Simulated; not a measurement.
All numbers below come from an electronic-structure code, DFT PBE, scalar-relativistic, plane waves, PAW.

Structure of NaIn:

```yaml
crystal:
  lattice:
    - [0.00000, 3.73337, 3.73337]
    - [3.73337, 0.00000, 3.73337]
    - [3.73337, 3.73337, 0.00000]
  atoms:
    - { symbol: Na, position: [0.00000, 0.00000, 0.00000] }
    - { symbol: Na, position: [0.25000, 0.25000, 0.25000] }
    - { symbol: In, position: [0.50000, 0.50000, 0.50000] }
    - { symbol: In, position: [0.75000, 0.75000, 0.75000] }
```

Cutoff 420 eV; k points 10×10×10 on the computed 4-atom cell (Γ-centred); Gaussian smearing, width 0.10 eV; no spin polarisation.

Levels along Γ–X–U | K–Γ–L–W–X, in eV from the Fermi level, sorted by energy at each point. Points in fractions of the primitive reciprocal vectors: Γ (0.000 0.000 0.000), X (0.500 0.000 0.500), U (0.625 0.250 0.625), K (0.375 0.375 0.750), L (0.500 0.500 0.500), W (0.500 0.250 0.750).
| point | k (1/Å, with 2π) | band 19 | band 20 | band 21 | band 22 | band 23 | band 24 | band 25 |
| --- | --- | --- | --- | --- | --- | --- | --- | --- |
| Γ | 0.000 | -7.83 | -0.89 | 0.60 | 0.60 | 0.60 | 1.41 | 1.41 |
| - | 0.120 | -7.78 | -1.24 | 0.23 | 0.23 | 0.93 | 1.14 | 1.84 |
| - | 0.240 | -7.62 | -1.91 | -0.30 | -0.30 | 0.68 | 1.43 | 2.57 |
| - | 0.361 | -7.37 | -2.64 | -0.77 | -0.77 | 0.27 | 1.42 | 3.33 |
| - | 0.481 | -7.01 | -3.38 | -1.14 | -1.14 | -0.02 | 0.94 | 4.01 |
| - | 0.601 | -6.57 | -4.10 | -1.41 | -1.41 | -0.20 | 0.46 | 4.79 |
| - | 0.721 | -6.05 | -4.80 | -1.58 | -1.58 | -0.24 | 0.09 | 5.42 |
| X | 0.842 | -5.45 | -5.45 | -1.63 | -1.63 | -0.15 | -0.15 | 5.75 |
| - | 0.884 | -5.46 | -5.44 | -1.70 | -1.63 | -0.14 | -0.06 | 5.66 |
| - | 0.926 | -5.47 | -5.42 | -1.85 | -1.61 | -0.13 | 0.17 | 5.44 |
| - | 0.969 | -5.49 | -5.39 | -2.05 | -1.58 | -0.10 | 0.48 | 5.18 |
| - | 1.012 | -5.52 | -5.34 | -2.24 | -1.54 | -0.06 | 0.84 | 4.90 |
| - | 1.054 | -5.57 | -5.27 | -2.41 | -1.48 | -0.01 | 1.23 | 4.62 |
| - | 1.097 | -5.63 | -5.19 | -2.56 | -1.42 | 0.05 | 1.65 | 4.35 |
| U | 1.139 | -5.71 | -5.10 | -2.66 | -1.34 | 0.12 | 2.07 | 4.09 |
| K | 1.139 | -5.71 | -5.10 | -2.66 | -1.34 | 0.12 | 2.07 | 4.09 |
| - | 1.266 | -6.06 | -4.74 | -2.75 | -1.05 | 0.36 | 3.24 | 3.41 |
| - | 1.394 | -6.50 | -4.24 | -2.51 | -0.68 | 0.61 | 2.92 | 2.92 |
| - | 1.522 | -6.94 | -3.63 | -2.05 | -0.28 | 0.75 | 2.38 | 2.65 |
| - | 1.649 | -7.32 | -2.90 | -1.41 | 0.11 | 0.73 | 1.96 | 2.18 |
| - | 1.776 | -7.60 | -2.10 | -0.66 | 0.40 | 0.62 | 1.65 | 1.83 |
| - | 1.904 | -7.77 | -1.30 | 0.13 | 0.55 | 0.56 | 1.47 | 1.57 |
| Γ | 2.031 | -7.83 | -0.89 | 0.60 | 0.60 | 0.60 | 1.41 | 1.41 |
| - | 2.136 | -7.79 | -1.19 | 0.43 | 0.46 | 0.46 | 1.56 | 1.56 |
| - | 2.240 | -7.67 | -1.85 | 0.15 | 0.22 | 0.22 | 1.85 | 1.85 |
| - | 2.344 | -7.48 | -2.61 | -0.10 | -0.01 | -0.01 | 2.06 | 2.06 |
| - | 2.448 | -7.23 | -3.35 | -0.30 | -0.21 | -0.21 | 2.09 | 2.09 |
| - | 2.552 | -6.93 | -4.02 | -0.44 | -0.35 | -0.35 | 2.02 | 2.02 |
| - | 2.656 | -6.64 | -4.53 | -0.53 | -0.43 | -0.43 | 1.95 | 1.95 |
| L | 2.760 | -6.50 | -4.74 | -0.56 | -0.46 | -0.46 | 1.92 | 1.92 |
| - | 2.845 | -6.48 | -4.74 | -1.10 | -0.52 | 0.07 | 1.83 | 2.04 |
| - | 2.930 | -6.40 | -4.72 | -1.66 | -0.72 | 0.55 | 1.69 | 2.40 |
| - | 3.015 | -6.28 | -4.72 | -2.12 | -1.01 | 0.92 | 1.66 | 2.97 |
| - | 3.100 | -6.11 | -4.77 | -2.44 | -1.37 | 1.22 | 1.75 | 3.49 |
| - | 3.185 | -5.89 | -4.90 | -2.58 | -1.74 | 1.52 | 1.93 | 3.09 |
| - | 3.270 | -5.65 | -5.12 | -2.54 | -2.08 | 1.82 | 2.15 | 2.70 |
| W | 3.355 | -5.38 | -5.38 | -2.36 | -2.36 | 2.13 | 2.13 | 2.67 |
| - | 3.415 | -5.38 | -5.38 | -2.33 | -2.33 | 1.82 | 1.82 | 3.00 |
| - | 3.475 | -5.39 | -5.39 | -2.26 | -2.26 | 1.37 | 1.37 | 3.53 |
| - | 3.536 | -5.41 | -5.41 | -2.14 | -2.14 | 0.93 | 0.93 | 4.08 |
| - | 3.596 | -5.42 | -5.42 | -1.99 | -1.99 | 0.53 | 0.53 | 4.65 |
| - | 3.656 | -5.44 | -5.44 | -1.83 | -1.83 | 0.19 | 0.19 | 5.18 |
| - | 3.716 | -5.45 | -5.45 | -1.69 | -1.69 | -0.06 | -0.06 | 5.59 |
| X | 3.776 | -5.45 | -5.45 | -1.63 | -1.63 | -0.15 | -0.15 | 5.75 |

Cost: 1 run of about 0.85 core-minutes, on Intel Xeon Platinum 8488C (Sapphire Rapids) (shared hosts).